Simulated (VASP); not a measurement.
Here is a VASP 6.6.1 calculation.

INCAR

```
PREC     = Accurate       # precision mode
ENCUT    = 600            # plane-wave cutoff, eV
EDIFF    = 1E-7           # SCF threshold, eV
ISMEAR   = -1             # smearing method
SIGMA    = 0.05           # smearing width, eV
LREAL    = F              # projectors in reciprocal space
LASPH    = T              # aspherical terms in the spheres
NELM     = 60             # most SCF steps
ALGO     = Normal         # electronic algorithm
ISIF     = 3              # what is computed and relaxed
LWAVE    = F              # write WAVECAR
LCHARG   = F              # write CHGCAR
GGA      = RE             # functional
IVDW     = 13             # dispersion correction
IBRION   = 2              # ionic algorithm
NSW      = 40             # ionic steps
EDIFFG   = -0.01          # ionic threshold
```

Contents of KPOINTS:

```
Automatic mesh
0
Gamma
  9 9 5
```

The input POSCAR:

```
TiSe2
1.0
    3.5360000000      0.0000000000      0.0000000000
   -1.7680000000      3.0622658278      0.0000000000
    0.0000000000      0.0000000000      6.0040000000
Se Ti
2 1
Direct
    0.6666666667      0.3333333333      0.7448000000
    0.3333333333      0.6666666667      0.2552000000
    0.0000000000      0.0000000000      0.0000000000
```

Potentials or basis: VASP PAW PBE potentials, release 64 (Se, Ti_sv).

Launch:

```bash
$ cat potpaw_PBE.64/Se/POTCAR potpaw_PBE.64/Ti_sv/POTCAR > POTCAR
$ mpirun -np 1 vasp_std > vasp.out
```

Problem. What does it give for the relaxed volume?

Solution. 20.69 Å³/atom.

Problem. Estimate the relaxed cell.

Solution. a = 3.493 Å, b = 3.493 Å, c = 5.873 Å, α = 90.00°, β = 90.00°, γ = 120.00°.

Problem. What does it give for the space group after relaxing (to 0.05 Å)?

Solution. P-3m1 (No. 164).

The path:
```
step  energy change (eV)  largest force (eV/Å)  pressure (GPa)  volume (Å³)
   1              0.0000                0.1356           -1.17        65.01
   2             -0.0074                0.2592            0.42        63.54
   3             -0.0074                0.2598            0.43        63.53
   4             -0.0121                0.0790           -0.04        63.25
   5             -0.0123                0.0399           -0.15        63.19
   6             -0.0143                0.0330           -0.11        62.93
   7             -0.0172                0.0131            0.02        62.29
   8             -0.0174                0.0044            0.07        62.06
```

Caveat: the PAW data sets were made with another functional, which shifts forces and pressure a little.

The revPBE+D4 cell relaxation behind this (3 atoms in its input) took 2.6 min on one MPI rank of Intel Xeon 6975P-C (Granite Rapids). The host was shared with other jobs, which can slow a run.
